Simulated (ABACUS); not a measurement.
Runs of ABACUS 3.10.1 on LaAs. Symmetry: Fm-3m, No. 225, cubic system. The conventional cell has a = 6.151 Å, b = 6.151 Å, c = 6.151 Å, α = 90.00°, β = 90.00°, γ = 90.00°. Around La (site symmetry m-3m) lie 6 As at 3.08 Å. As (site symmetry m-3m) is surrounded by 6 La at 3.08 Å. 

| task | potentials or basis | cell | gap on the mesh (eV) | pressure (GPa) | V0 of scaled cells (Å³/atom) | B0 (GPa) |
| --- | --- | --- | --- | --- | --- | --- |
| equation of state | PseudoDojo NC SR 0.4.1 PBE standard, DZP LCAO (the cutoffs set its grid) | as given | - | - | (a) | 67 |
| single point | PseudoDojo NC SR 0.4.1 PBE standard, DZP LCAO (the cutoffs set its grid) | atoms moved at random, drawn with an rms of 0.05 Å | none | 2.0 | - | - |
| single point | PseudoDojo NC SR 0.4.1 PBE standard, TZDP LCAO (the cutoffs set its grid) | as given | none | 1.8 | - | - |
| equation of state | PseudoDojo NC SR 0.4.1 PBE standard, TZDP LCAO (the cutoffs set its grid) | as given | - | - | 29.85 | (b) |
| single point | PseudoDojo NC SR 0.4.1 PBE standard, DZP LCAO (the cutoffs set its grid) | as given | none | 1.9 | - | - |

Alike in all rows: level PBE; no spin polarisation; k mesh 8 × 8 × 8; cutoff (eV) 1510; smearing fermi-dirac 0.05 eV.

**Question.** Fill in the values left out.

**Answer.** (a) 29.90; (b) 65.

Caveats: the atomic orbitals were generated for these runs and aren't a published set; the basis of atomic orbitals isn't converged, which shifts pressures, moduli and gaps.

A k mesh can miss the band edges, and the runs leave out spin-orbit coupling on As, La.

A gap of «none» marks a metal or a gap under the smearing width.

Wall time of the runs with 2 atoms in the input: PBE single point (3 runs), 6.7 to 12 s each; PBE equation of state (2 runs), 45 to 77 s each. They ran on 4 MPI ranks of AMD EPYC 7B13 (Zen 3). Launch command: `OMP_NUM_THREADS=1 mpirun -np 4 abacus > log`. This isn't a like-for-like benchmark. The hosts were shared, so the times are rough.
